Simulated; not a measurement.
**MnHg: course of a relaxation**

Method: DFT PBE, scalar-relativistic, plane waves, PAW. Run with 420 eV cutoff, 12×12×12 k-mesh, Gaussian smearing of 0.10 eV, collinear spin.

What was changed: uniaxial strain along c, with a, b and atoms relaxed: -6.0 %.

Spin-orbit coupling is left out, which matters for the bands and energies of heavy elements.

Input:

```yaml
crystal:
  lattice:
    - [3.3718777181, 0.0, 0.0]
    - [0.0, 3.3718777181, 0.0]
    - [0.0, 0.0, 3.1286174484]
  atoms:
    - { symbol: Mn, position: [0.5, 0.5, 0.5], spin: 4.3 }
    - { symbol: Hg, position: [0.0, 0.0, 0.0] }
basis:
  ecutwfc: 420
kpoints:
  mp_grid: { grid: [12, 12, 12] }
hamiltonian:
  xc: pbe
scf:
  occupations: { method: gaussian, width: 0.1 }
output:
  forces: true
  stress: true
  eigenvalues: true
  populations: true
magnetization:
  spin_polarized: true
relax:
  adjacent_minimum: "off"
  f_tol: 0.008
  max_steps: 40
  cell: { stress_tol: 0.015, fix: [c, angles] }
```

F is the free energy. Steps run on the plane waves of an earlier cell, but the last one, and at times one on the way, on a freshly chosen basis, so a repeated geometry can differ a little in energy. The held parts of the cell keep their stress, so P needn't end at zero.

Steps:

| step | F − F(1) (eV) | largest force component (eV/Å) | V (Å³/atom) | P (GPa) |
| --- | --- | --- | --- | --- |
| 1 | 0.0000 | 0.000 | 17.786 | 2.38 |
| 2 | -0.0042 | 0.000 | 18.359 | -0.01 |
| 3 | -0.0049 | 0.000 | 18.218 | 0.57 |
| 4 | -0.0052 | 0.000 | 18.218 | 0.57 |

Relaxed structure:

```yaml
crystal:
  lattice:
    - [3.41263, 0.00000, 0.00000]
    - [0.00000, 3.41263, 0.00000]
    - [0.00000, 0.00000, 3.12862]
  atoms:
    - { symbol: Mn, position: [0.50000, 0.50000, 0.50000] }
    - { symbol: Hg, position: [0.00000, 0.00000, 0.00000] }
```

Symmetry: P4/mmm, No. 123, tetragonal system. The conventional cell has a = 3.413 Å, b = 3.413 Å, c = 3.129 Å, α = 90.00°, β = 90.00°, γ = 90.00°. Around Mn (site symmetry 4/mmm) lie 8 Hg at 2.88 Å and 2 Mn at 3.13 Å. Hg (site symmetry 4/mmm) is surrounded by 8 Mn at 2.88 Å and 2 Hg at 3.13 Å.

The run converged. The run took about 40 core-seconds.